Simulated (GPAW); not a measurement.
Runs of GPAW 26.7.0 on ZrS. It takes space group Fm-3m (No. 225, cubic). The conventional cell has a = 5.250 Å, b = 5.250 Å, c = 5.250 Å, α = 90.00°, β = 90.00°, γ = 90.00°. Around Zr (site symmetry m-3m) lie 6 S at 2.62 Å. S (site symmetry m-3m) has 6 Zr at 2.62 Å as nearest neighbours. 

```csv
task,level,potentials or basis,U,k mesh,cutoff (eV),smearing,maxiter,fermi k mesh,convergence,kernel,eta,mesh quality,gap on the mesh (eV),pressure (GPa)
Fermi surface,revPBE,"the program's PAW data sets (release 1.2.1) made for this functional, pw",-,5 × 5 × 5,510,fermi-dirac 0.01 eV,150,8 × 8 × 8,-,-,-,coarse,none,-1.1
single point,PBE,"GPAW PAW data sets (gpaw-data 1.2.1), pw",-,7 × 7 × 7,500,fermi-dirac 0.05 eV,120,-,default,-,-,not flagged,none,(a)
optical spectrum,RPBE+U,"the program's PAW data sets (release 1.2.1) made for this functional, pw",Zr d U = 6.2 eV,7 × 7 × 7,450,fermi-dirac 0.05 eV,150,-,-,RPA,0.05 eV,not flagged,none,-
density of states,r2SCAN+D3(BJ),"GPAW PAW data sets (gpaw-data 1.2.1), pw",-,5 × 5 × 5,510,fermi-dirac 0.01 eV,150,-,-,-,-,coarse,none,-5.2
electron localisation function,revPBE,"the program's PAW data sets (release 1.2.1) made for this functional, pw",-,5 × 5 × 5,510,fermi-dirac 0.01 eV,150,-,-,-,-,coarse,none,-1.1
single point,RPBE+U,"the program's PAW data sets (release 1.2.1) made for this functional, pw",Zr d U = 6.2 eV,7 × 7 × 7,450,fermi-dirac 0.05 eV,120,-,default,-,-,not flagged,none,8.6
```

Alike in all rows: no spin polarisation; cell as given.

Task: Estimate the missing entries.

Result: (a) -2.5.

Caveats: some runs use coarse meshes; the cutoff is short for stress and forces, so pressures can be off by a GPa or more (some runs); U without spin polarisation on a metal has little footing (some runs); the intraband term hangs on this k mesh (some runs); the long-wavelength limit can be off by several per cent where d states take part (some runs); response on these states lacks terms of the Hamiltonian (some runs); independent-particle spectra lack excitons (some runs); the PAW data sets were made with another functional, which shifts forces and pressure a little (some runs).

A k mesh can miss the band edges, and the runs leave out spin-orbit coupling on Zr.

A gap of «none» marks a metal or a gap under the smearing width.

Run times: 6 timed runs behind this took 5.3 s to 5.2 min of wall time each (median 9.3 s), on one thread of Arm Neoverse V1 or Arm Neoverse V2. For example: PBE single point, 5.8 s; RPBE+U single point, 7.3 s. Each time covers all that its run computed. The hosts were shared with other jobs, which can slow a run.
